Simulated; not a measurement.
Relaxation path: LiPb

DFT, PBE, PAW with the program's default frozen-core files, scalar-relativistic; a Γ-centred 12×12×12 k mesh, Fermi–Dirac smearing of 0.05 eV, no spin polarisation. The run relaxes cell and atoms at a target pressure of 0 GPa.

Command: `dft run input.yaml --threads 1 --pin off --max-ram 2048MiB --backend cpu --events-out ev --progress --plain --runs-dir out` It took 7 s on 1 thread of Arm Neoverse V2 (shared host), peak memory 0.34 GiB.

```yaml
crystal:
  lattice:
    - [3.522, 0.0, 0.0]
    - [0.0, 3.522, 0.0]
    - [0.0, 0.0, 3.522]
  atoms:
    - { symbol: Li, position: [0.5, 0.5, 0.5] }
    - { symbol: Pb, position: [0.0, 0.0, 0.0] }
kpoints:
  mp_grid: { grid: [12, 12, 12] }
scf:
  occupations: { method: fermi_dirac, width: 0.05 }
hamiltonian:
  xc: pbe
  pseudopotentials: { kind: paw }
output:
  forces: true
  stress: true
relax:
  f_tol: 0.005
  max_steps: 50
  cell: {}
```

Each step lists its free energy a cell above the last geometry, the pressure, the cell vectors (Å), and Cartesian positions (Å) with forces (eV/Å).

The first step:

```
step 1  dF = 9.45 meV  P = 1.60 GPa
  cell 3.5220 0.0000 0.0000  0.0000 3.5220 0.0000  0.0000 0.0000 3.5220
  Li 1.7610 1.7610 1.7610   0.0000 0.0000 0.0000
  Pb 0.0000 0.0000 0.0000   0.0000 0.0000 0.0000
```

Spin–orbit coupling is left out, which matters for the heavy atoms.

Q: Where does the relaxation end, and by which steps?

A: After 3 geometries, with conventional a, b, c = 3.576, 3.576, 3.576 Å, at 22.871 Å³/atom (+4.70 % against the start) in space group Pm-3m, with a shortest distance of 3.097 Å. The further steps:
```
step 2  dF = 0.74 meV  P = -0.39 GPa
  cell 3.5901 0.0000 0.0000  0.0000 3.5901 0.0000  0.0000 0.0000 3.5901
  Li 1.7950 1.7950 1.7950   0.0000 0.0000 0.0000
  Pb 0.0000 0.0000 0.0000   0.0000 0.0000 0.0000
step 3  dF = 0.00 meV  P = -0.03 GPa
  cell 3.5764 0.0000 0.0000  0.0000 3.5764 0.0000  0.0000 0.0000 3.5764
  Li 1.7882 1.7882 1.7882   0.0000 0.0000 0.0000
  Pb 0.0000 0.0000 0.0000   0.0000 0.0000 0.0000
step 4  dF = -0.20 meV  P = -0.03 GPa  (same geometry on a basis chosen anew; earlier energies don't compare to the last digit)
  cell 3.5764 0.0000 0.0000  0.0000 3.5764 0.0000  0.0000 0.0000 3.5764
  Li 1.7882 1.7882 1.7882   0.0000 0.0000 0.0000
  Pb 0.0000 0.0000 0.0000   0.0000 0.0000 0.0000
```
